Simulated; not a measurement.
Level of theory: DFT PBE, scalar-relativistic, plane waves, PAW, and for the lanthanide a 4f-in-core norm-conserving potential. Settings: cutoff 770 eV, Γ-centred meshes spaced at most about 0.3 Å⁻¹, and about 0.25 Å⁻¹ or finer for metals (2π included), Gaussian smearing. No spin polarisation.

Temperature and zero-point effects are left out.

Two relaxed structures of ErSi:

A.

```
CELL_PARAMETERS angstrom
4.44735 0.00000 0.00000
-2.22368 3.85152 0.00000
0.00000 0.00000 5.43741
ATOMIC_POSITIONS crystal
Er 0.33333 0.66667 0.25000
Er 0.66667 0.33333 0.75000
Si 0.00000 0.00000 0.50000
Si 0.00000 0.00000 0.00000
```

B.

```
CELL_PARAMETERS angstrom
2.11366 -5.21071 0.00000
2.11366 5.21071 0.00000
0.00000 0.00000 3.79494
ATOMIC_POSITIONS crystal
Er 0.85933 0.14067 0.25000
Er 0.14067 0.85933 0.75000
Si 0.57750 0.42250 0.25000
Si 0.42250 0.57750 0.75000
```

Problem. Which form is favoured at zero pressure, and by what margin per atom?

Solution. B is lower, by 179 meV/atom. A has the anti-nickel arsenide type, space group P6_3/mmc (No. 194), 23.3 Å³/atom and no gap on its mesh; B has the CrB type, space group Cmcm (No. 63), 20.9 Å³/atom and no gap. Counting Si atoms around Er (those within 1.25 times the shortest such distance or 1.15 times the sum of covalent radii, 1.27 where that leaves under three), A has Er 6 and B has Er 7. B holds Si–Si chains (shortest 2.49 Å); in A the shortest Si–Si distance is 2.72 Å, near bonding range too. The denser one is the lower, and pressure would at first widen the difference. In A, around Er lie 6 Si at 2.91 Å; around Si lie 2 Si at 2.72 Å and 6 Er at 2.91 Å. In B, Er has 7 Si at 2.92–3.10 Å; Si has 2 Si at 2.49 Å and 7 Er at 2.92–3.10 Å. Origin: A, invented; B, reached from a cell as deposited in COD.

Cells relaxed within their symmetry can be saddle points.

The lanthanide is trivalent by construction, without f bands, f moments or other valences.
